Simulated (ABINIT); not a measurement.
# SnS (Fm-3m) in ABINIT: single point with PBEsol

Aim: the single point of SnS with PBEsol.

Everything below comes from runs of ABINIT 10.8.3 (patched build). Logs are shortened: lines on timing, memory, paths and dates and some standing lists are left out, and cuts for length are marked. The log counts tension as positive stress, the text compression.

### 1 The undisturbed crystal

The structure is cubic, space group Fm-3m (No. 225). Conventional cell: a = 5.800 Å, b = 5.800 Å, c = 5.800 Å, α = 90.00°, β = 90.00°, γ = 90.00°. Sn (site symmetry m-3m) is surrounded by 6 S at 2.90 Å. Around S (site symmetry m-3m) lie 6 Sn at 2.90 Å.

Measurements of this composition are mostly on another form, of space group No. 62.

### 2 Single point, PBEsol (cell relaxed)

File run.abi:

```
# Pseudopotentials
pp_dirpath "./"
pseudos "Sn.upf, S.upf"

# Structure
acell 4.0513551648 4.0513551648 4.0513551648 Angstrom
rprim
     0.0000000000     0.7071067812     0.7071067812
     0.7071067812     0.0000000000     0.7071067812
     0.7071067812     0.7071067812     0.0000000000
ntypat 2
znucl 50 16
natom 2
typat 1 2
xred
     0.5000000000     0.5000000000     0.5000000000
     0.0000000000     0.0000000000     0.0000000000
chkprim 0
chksymtnons 0
tolsym 1.0e-6

# Plane-wave basis
ecut 36.0

# k points
kptopt 1
ngkpt 6 6 6
nshiftk 1
shiftk 0.0 0.0 0.0

# Exchange and correlation
ixc -116133

# Bands and occupations
nband 14
occopt 3
tsmear 0.00183747

# SCF cycle
nstep 100
tolvrs 1.0e-10

# Output
iomode 3
prtwf 0
prteig 0
prtebands 0
enunit 1
prtden 1
prtvha 1
prtvclmb 1
prtpot 1
prtelf 1
```

Potentials or basis: PseudoDojo NC SR PBEsol v0.4.1 standard.

Run with:

```sh
abinit run.abi > log 2>&1
```

run.abo:

```text
.Version 10.8.3 of ABINIT
 Symmetries : space group Fm -3 m (#225); Bravais cF (face-center cubic)
================================================================================
 Values of the parameters that define the memory need of the present run
     intxc =       0    ionmov =       0      iscf =       7    lmnmax =       6
     lnmax =       6     mgfft =      45  mpssoang =       3    mqgrid =    3001
     natom =       2  nloc_mem =       1    nspden =       1   nspinor =       1
    nsppol =       1      nsym =      48    n1xccc =    2501    ntypat =       2
    occopt =       3   xclevel =       2
       mpw =        3302          nfft =       91125          nkpt =          16
================================================================================
================================================================================

--------------------------------------------------------------------------------
------------- Echo of variables that govern the present computation ------------
--------------------------------------------------------------------------------
 -outvars: echo values of preprocessed input variables --------
            acell      7.6559517003E+00  7.6559517003E+00  7.6559517003E+00 Bohr
              amu      1.18710000E+02  3.20660000E+01
          chkprim           0
      chksymtnons           0
             ecut      3.60000000E+01 Hartree
           enunit           1
              ixc     -116133
         kptrlatt        6    0    0      0    6    0      0    0    6
          kptrlen      4.59357102E+01
            natom           2
            nband          14
            ngfft          45      45      45
             nkpt          16
            nstep         100
             nsym          48
           ntypat           2
           occopt           3
        prtebands           0
           prteig           0
           prtelf           1
           prtpot           1
         prtvclmb           1
           prtvha           1
            prtwf           0
            rprim      0.0000000000E+00  7.0710678120E-01  7.0710678120E-01
                       7.0710678120E-01  0.0000000000E+00  7.0710678120E-01
                       7.0710678120E-01  7.0710678120E-01  0.0000000000E+00
          spgroup         225
           tolsym      1.00000000E-06
           tolvrs      1.00000000E-10
           tsmear      1.83747000E-03 Hartree
            typat      1  2
           xangst      2.8647407101E+00  2.8647407101E+00  2.8647407101E+00
                       0.0000000000E+00  0.0000000000E+00  0.0000000000E+00
            xcart      5.4135753638E+00  5.4135753638E+00  5.4135753638E+00
                       0.0000000000E+00  0.0000000000E+00  0.0000000000E+00
             xred      5.0000000000E-01  5.0000000000E-01  5.0000000000E-01
                       0.0000000000E+00  0.0000000000E+00  0.0000000000E+00
            znucl       50.00000   16.00000

================================================================================

 chkinp: Checking input parameters for consistency.

================================================================================
== DATASET  1 ==================================================================

--- !DatasetInfo
iteration_state: {dtset: 1, }
dimensions: {natom: 2, nkpt: 16, mband: 14, nsppol: 1, nspinor: 1, nspden: 1, mpw: 3302, }
cutoff_energies: {ecut:  36.0, pawecutdg:  -1.0, }
electrons: {nelect:   2.00000000E+01, charge:   0.00000000E+00, occopt:   3.00000000E+00, tsmear:   1.83747000E-03, }
meta: {optdriver: 0, ionmov: 0, optcell: 0, iscf: 7, paral_kgb: 0, }
...

 Real(R)+Recip(G) space primitive vectors, cartesian coordinates (Bohr,Bohr^-1):
 R(1)=  0.0000000  5.4135754  5.4135754  G(1)= -0.0923604  0.0923604  0.0923604
 R(2)=  5.4135754  0.0000000  5.4135754  G(2)=  0.0923604 -0.0923604  0.0923604
 R(3)=  5.4135754  5.4135754  0.0000000  G(3)=  0.0923604  0.0923604 -0.0923604
 Unit cell volume ucvol=  3.1730912E+02 bohr^3
 Angles (23,13,12)=  6.00000000E+01  6.00000000E+01  6.00000000E+01 degrees

 getcut: wavevector=  0.0000  0.0000  0.0000  ngfft=  45  45  45
         ecut(hartree)=     36.000   => boxcut(ratio)=   2.12783

--- Pseudopotential description ------------------------------------------------
- pspini: atom type   1  psp file is ./Sn.upf
12 -116133 2 -1 1628                          pspcod,pspxc,lmax,lloc,mmax
     nproj     2     2     2

- pspini: atom type   2  psp file is ./S.upf
12 -116133 2 -1 1146                          pspcod,pspxc,lmax,lloc,mmax
     nproj     2     2     2

   8.23285299E+02                                ecore*ucvol(ha*bohr**3)
--------------------------------------------------------------------------------

================================================================================

--- !BeginCycle
iteration_state: {dtset: 1, }
solver: {iscf: 7, nstep: 100, nline: 4, wfoptalg: 0, }
tolerances: {tolvrs: 1.00E-10, }
...

     iter   Etot(hartree)      deltaE(h)  residm     vres2
 ETOT  1  -89.526397159432    -8.953E+01 4.623E-01 1.408E+02
 ETOT  2  -89.675650396371    -1.493E-01 4.440E-03 3.854E+01
 ETOT  3  -89.680747049905    -5.097E-03 1.774E-03 2.129E-01
 ETOT  4  -89.680758130947    -1.108E-05 2.358E-03 3.779E-02
 ETOT  5  -89.680764884683    -6.754E-06 9.127E-04 5.732E-04
 ETOT  6  -89.680764897589    -1.291E-08 7.046E-04 9.963E-05
 ETOT  7  -89.680764911495    -1.391E-08 3.908E-04 2.297E-07
 ETOT  8  -89.680764911515    -2.001E-11 1.653E-04 3.879E-09
 ETOT  9  -89.680764911514     8.100E-13 1.273E-04 1.165E-11

 At SCF step    9       vres2   =  1.16E-11 < tolvrs=  1.00E-10 =>converged.

 Compute ELF
--------------------------------------------------------------------------------

 Compute kinetic energy density

 Compute gradient of the electron density
 Electron Localization Function (ELF) [min:0;max:1]
)     Maximum=    8.5996E-01  at reduced coord.    0.1333    0.8667    0.8667
)     Minimum=    2.3882E-08  at reduced coord.    0.0000    0.0000    0.0000
   Integrated=    1.0153E+02

--------------------------------------------------------------------------------
 End of ELF section

 Cartesian components of stress tensor (hartree/bohr^3)
  sigma(1 1)=  5.07677639E-07  sigma(3 2)=  0.00000000E+00
  sigma(2 2)=  5.07677639E-07  sigma(3 1)=  0.00000000E+00
  sigma(3 3)=  5.07677639E-07  sigma(2 1)=  0.00000000E+00

--- !ResultsGS
iteration_state: {dtset: 1, }
comment   : Summary of ground state results
lattice_vectors:
- [  0.0000000,   5.4135754,   5.4135754, ]
- [  5.4135754,   0.0000000,   5.4135754, ]
- [  5.4135754,   5.4135754,   0.0000000, ]
lattice_lengths: [   7.65595,    7.65595,    7.65595, ]
lattice_angles: [ 60.000,  60.000,  60.000, ] # degrees, (23, 13, 12)
lattice_volume:   3.1730912E+02
convergence: {deltae:  8.100E-13, res2:  1.165E-11, residm:  1.273E-04, diffor: null, }
etotal    :  -8.96807649E+01
entropy   :   0.00000000E+00
fermie    :   2.21604375E-01
cartesian_stress_tensor: # hartree/bohr^3
- [  5.07677639E-07,   0.00000000E+00,   0.00000000E+00, ]
- [  0.00000000E+00,   5.07677639E-07,   0.00000000E+00, ]
- [  0.00000000E+00,   0.00000000E+00,   5.07677639E-07, ]
pressure_GPa:  -1.4936E-02
xred      :
- [  5.0000E-01,   5.0000E-01,   5.0000E-01, Sn]
- [  0.0000E+00,   0.0000E+00,   0.0000E+00,  S]
cartesian_forces: # hartree/bohr
- [ -0.00000000E+00,  -0.00000000E+00,  -0.00000000E+00, ]
- [ -0.00000000E+00,  -0.00000000E+00,  -0.00000000E+00, ]
force_length_stats: {min:   0.00000000E+00, max:   0.00000000E+00, mean:   0.00000000E+00, }
...

 Integrated electronic density in atomic spheres:
 ------------------------------------------------
 Atom  Sphere_radius  Integrated_density
    1        2.00000         10.53205774
    2        2.00000          3.84819453
================================================================================

 ----iterations are completed or convergence reached----

 Mean square residual over all n,k,spin=   75.206E-08; max=  12.727E-05
 reduced coordinates (array xred) for    2 atoms
       0.500000000000      0.500000000000      0.500000000000
       0.000000000000      0.000000000000      0.000000000000
 rms dE/dt=  0.0000E+00; max dE/dt=  0.0000E+00; dE/dt below (all hartree)
    1       0.000000000000      0.000000000000      0.000000000000
    2       0.000000000000      0.000000000000      0.000000000000

 cartesian coordinates (angstrom) at end:
    1      2.86474071007972     2.86474071007972     2.86474071007972
    2      0.00000000000000     0.00000000000000     0.00000000000000

 cartesian forces (hartree/bohr) at end:
    1     -0.00000000000000    -0.00000000000000    -0.00000000000000
    2     -0.00000000000000    -0.00000000000000    -0.00000000000000
 frms,max,avg= 0.0000000E+00 0.0000000E+00   0.000E+00  0.000E+00  0.000E+00 h/b

 cartesian forces (eV/Angstrom) at end:
    1     -0.00000000000000    -0.00000000000000    -0.00000000000000
    2     -0.00000000000000    -0.00000000000000    -0.00000000000000
 frms,max,avg= 0.0000000E+00 0.0000000E+00   0.000E+00  0.000E+00  0.000E+00 e/A
 length scales=  7.655951700254  7.655951700254  7.655951700254 bohr
              =  4.051355164800  4.051355164800  4.051355164800 angstroms
 Fermi (or HOMO) energy (eV) =   6.03016   Average Vxc (eV)= -10.38212
 Eigenvalues (   eV  ) for nkpt=  16  k points:
 kpt#   1, nband= 14, wtk=  0.00463, kpt=  0.0000  0.0000  0.0000 (reduced coord)
 -15.84451  -15.84451  -15.84451  -15.83827  -15.83827   -8.59542    0.97616    2.99357
   2.99357    2.99357   10.65629   10.65629   10.65630   11.50203
 prteigrs : prtvol=0 or 1, do not print more k-points.

--- !EnergyTerms
iteration_state     : {dtset: 1, }
comment             : Components of total free energy in Hartree
kinetic             :  5.07733470279556E+01
hartree             :  1.93974061147982E+01
xc                  : -2.49520742645277E+01
Ewald energy        : -5.75757721130205E+01
psp_core            :  2.59458440667992E+00
local_psp           : -5.92344527327430E+01
non_local_psp       : -2.06838031009219E+01
internal            : -8.96807646617794E+01
'-kT*entropy'       : -2.49734471164869E-07
total_energy        : -8.96807649115139E+01
total_energy_eV     : -2.44033793284223E+03
band_energy         : -5.90288400440895E+00
...

 Cartesian components of stress tensor (hartree/bohr^3)
  sigma(1 1)=  5.07677639E-07  sigma(3 2)=  0.00000000E+00
  sigma(2 2)=  5.07677639E-07  sigma(3 1)=  0.00000000E+00
  sigma(3 3)=  5.07677639E-07  sigma(2 1)=  0.00000000E+00

-Cartesian components of stress tensor (GPa)         [Pressure= -1.4936E-02 GPa]
- sigma(1 1)=  1.49363918E-02  sigma(3 2)=  0.00000000E+00
- sigma(2 2)=  1.49363918E-02  sigma(3 1)=  0.00000000E+00
- sigma(3 3)=  1.49363918E-02  sigma(2 1)=  0.00000000E+00

== END DATASET(S) ==============================================================
================================================================================

 -outvars: echo values of variables after computation  --------
            acell      7.6559517003E+00  7.6559517003E+00  7.6559517003E+00 Bohr
           etotal     -8.9680764912E+01
            fcart     -0.0000000000E+00 -0.0000000000E+00 -0.0000000000E+00
                      -0.0000000000E+00 -0.0000000000E+00 -0.0000000000E+00
            rprim      0.0000000000E+00  7.0710678120E-01  7.0710678120E-01
                       7.0710678120E-01  0.0000000000E+00  7.0710678120E-01
                       7.0710678120E-01  7.0710678120E-01  0.0000000000E+00
           strten      5.0767763882E-07  5.0767763882E-07  5.0767763882E-07
                       0.0000000000E+00  0.0000000000E+00  0.0000000000E+00
           xangst      2.8647407101E+00  2.8647407101E+00  2.8647407101E+00
                       0.0000000000E+00  0.0000000000E+00  0.0000000000E+00
             xred      5.0000000000E-01  5.0000000000E-01  5.0000000000E-01
                       0.0000000000E+00  0.0000000000E+00  0.0000000000E+00
 Calculation completed.
```

It took 23 s on 1 thread of Arm Neoverse V2, shared host; peak memory 0.09 GiB.

Results:

| Item | Value |
| --- | --- |
| Free energy | -2440.3379 eV |
| Pressure | 0.0 GPa |
| Band gap on the k mesh | 0.89 eV, direct |
| Valence electrons inside the program's atomic spheres | Sn 10.53; S 3.85 |

Caveat: spin-orbit coupling is left out, which moves the levels of the heavy elements. A k mesh can miss the band edges.
